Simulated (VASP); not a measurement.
The system is TiPd.

```
CELL_PARAMETERS angstrom
3.18000 0.00000 0.00000
0.00000 3.18000 0.00000
0.00000 0.00000 3.18000
ATOMIC_POSITIONS crystal
Ti 0.45837 0.50440 0.51209
Pd 0.04163 0.99560 0.98791
```

The cell isn't the ideal one: all atoms moved at random, sigma 0.1 Å a component.

| Item | Value |
| --- | --- |
| Program | VASP 6.6.1 |
| Task | relaxation of cell and atoms |
| Functional | PBE |
| Potentials or basis | VASP PAW PBE potentials, release 64 (Ti_sv, Pd) |
| Cutoff | 600 eV |
| k mesh | 8 × 8 × 8 |
| Occupations | methfessel-paxton, width 0.2 eV |
| Spin | no spin polarisation |

At the start: pressure 2.7 GPa; volume 16.08 Å³/atom.

Task: Where does the relaxation end?

Result: Over 25 steps the energy falls by 90.1 meV/atom and the volume is 15.91 Å³/atom (-1.1 %); space group P4/mmm (No. 123, to 0.05 Å).

The path:
```
step  energy change (eV)  largest force (eV/Å)  pressure (GPa)  volume (Å³)
   1              0.0000                0.9095            2.65        32.16
   2             -0.0542                0.4712           -4.44        33.41
   3             -0.0546                0.4378           -5.17        33.53
   4             -0.0996                0.3054           -3.30        32.86
   5             -0.1298                0.0645            2.20        31.53
   6             -0.1314                0.0331            1.02        31.78
   7             -0.1392                0.0488            0.31        31.91
   8             -0.1489                0.1626           -0.88        32.15
   9             -0.1433                0.3330           -2.60        32.57
  10             -0.1507                0.2132           -1.57        32.28
  11             -0.1569                0.2434           -0.58        32.06
  12             -0.1618                0.2616            0.89        31.72
  13             -0.1621                0.2752            1.73        31.55
  14             -0.1672                0.2386            1.08        31.69
  15             -0.1672                0.2368            0.95        31.70
  16             -0.1709                0.2007           -0.03        31.90
  17             -0.1724                0.1421           -1.79        32.25
  18             -0.1726                0.1553           -1.42        32.17
  19             -0.1754                0.1260           -0.91        32.05
  20             -0.1780                0.0773            0.02        31.84
  21             -0.1782                0.0660            0.27        31.78
  22             -0.1789                0.0507            0.11        31.81
  23             -0.1799                0.0204           -0.51        31.93
  24             -0.1801                0.0216            0.37        31.75
  25             -0.1802                0.0193            0.09        31.82
```

Final structure:
```
CELL_PARAMETERS angstrom
2.81388 -0.00102 -0.00303
-0.00087 3.37178 -0.00040
-0.00286 -0.00039 3.35352
ATOMIC_POSITIONS crystal
Ti 0.49939 0.50025 0.50069
Pd 0.00061 0.99975 0.99931
```

The PBE cell relaxation behind this (2 atoms in its input) needed 52 min on one MPI rank of Intel Xeon Platinum 8488C (Sapphire Rapids). The command was `mpirun -np 1 vasp_std > vasp.out`. The host was shared with other jobs, which can slow a run.
